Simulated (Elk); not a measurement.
# ZnS: interstitial charge against volume per atom

All results are calculated (Elk 11.2.3 patched). All-electron APW+lo DFT of a crystal at fixed atoms; charges and moments inside the muffin-tin spheres and between them, moments signed along the start.

Cell of the first row (space group F-43m, No. 216):
```
ZnS
1.0
      0.0000     2.6494     2.6494
      2.6494     0.0000     2.6494
      2.6494     2.6494     0.0000
Zn S
1 1
Direct
  0.00000 0.00000 0.00000
  0.75000 0.75000 0.75000
```

Settings of every row: method all-electron APW+lo; functional PBE; relativity scalar; k mesh 9x9x9; filling fermi-dirac; smearing width 0.0272 eV; radius times cutoff 8; density cutoff 16 1/bohr; wave l max 10; potential l max 7; inner l max 3; radial mesh scale 2; empty states per atom 8; radial step 4; loop limit 120; point nuclei yes; added local orbitals S d.

Atom:
```csv
element,start moment (sign of the seed field),sphere radius (Å)
Zn,0,1.1219
S,0,1.0266
```

```csv
row,volume per atom (Å³),interstitial charge (electrons)
1,18.598,?
2,18.993,3.8331
3,19.389,3.8627
4,19.587,3.8768
5,19.785,3.8906
6,19.983,3.9038
7,20.181,3.9167
8,20.576,3.9413
9,20.972,3.9645
```

Question: what interstitial charge should row 1 give?

Worked fit of interstitial charge. Take t = volume per atom − 20, in Å³. The shown rows have t = -1.007, -0.611, -0.413, -0.215, -0.017, 0.181, 0.576, 0.972. Least squares give interstitial charge = 3.90497 + 0.066154 × t − 0.005112 × t² electrons; a straight line predicts inner rows, each left out in turn, worse (root mean square 0.0015 against 8.6e-05 electrons). The rows lie off it by -0.0001, 0.0001, 0.0000, 0.0001, 0.0000, -0.0001, -0.0001, 0.0001. The withheld row has t = -1.402, so the fit gives 3.90497 + 0.066154 × (-1.402) − 0.005112 × (-1.402)² = 3.8022 electrons.

The calculation gave 3.8015 electrons. The fit lies 0.0007 electrons (0.43 % of the column's range) above it; its largest miss of a shown row is 0.0001 electrons. This row lies beyond the range of the fit.

Cost: 9 timed runs behind this (inputs of 2 atoms) took 1.7 to 2 min of wall time each (median 1.9 min), on one thread of Arm Neoverse N1 or Intel Xeon Platinum 8259CL (Skylake/Cascade Lake). Launch command: `OMP_NUM_THREADS=1 elk`. The hosts were shared with other jobs, which can slow a run.
